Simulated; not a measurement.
AlNi3:

```
CELL_PARAMETERS angstrom
0.00000 2.80189 2.80189
2.80189 0.00000 2.80189
2.80189 2.80189 0.00000
ATOMIC_POSITIONS crystal
Ni 0.75000 0.75000 0.75000
Ni 0.00000 0.00000 0.00000
Ni 0.25000 0.25000 0.25000
Al 0.50000 0.50000 0.50000
```

The cell comes from a database or a generator and needn't be the stable form of this composition.

Base run:

- Program: an electronic-structure code
- Functional: PBEsol
- Potentials or basis: all-electron LAPW, scalar-relativistic
- Cutoff: 305 eV
- Density cutoff: 1219 eV
- Basis error allowed: 0.002 eV/atom
- k mesh: 8 × 8 × 8
- Occupations: fermi-dirac, width 0.05 eV
- Spin: collinear spin, ferromagnetic start
- Starting moments: [1.0, 1.0, 1.0, 0.0] μB

Its results: pressure -0.8 GPa; net moment 0.00 μB per cell.

Q: After a change of settings the same cell gave: pressure 0.0 GPa; net moment 0.00 μB per cell. Which change was it?
A. functional from PBEsol to r2SCAN
B. functional from PBEsol to LDA
C. potentials or basis from all-electron LAPW, scalar-relativistic to all-electron LAPW, non-relativistic

A: A.

Not every run made on this cell is shown here.

Time and hardware: 9 timed runs behind this (inputs of 4 atoms) took 3.4 to 36 s of wall time each (median 20 s), on 4 threads of various Arm Neoverse and Intel Xeon processors. The hosts were shared, and the program was a development build.
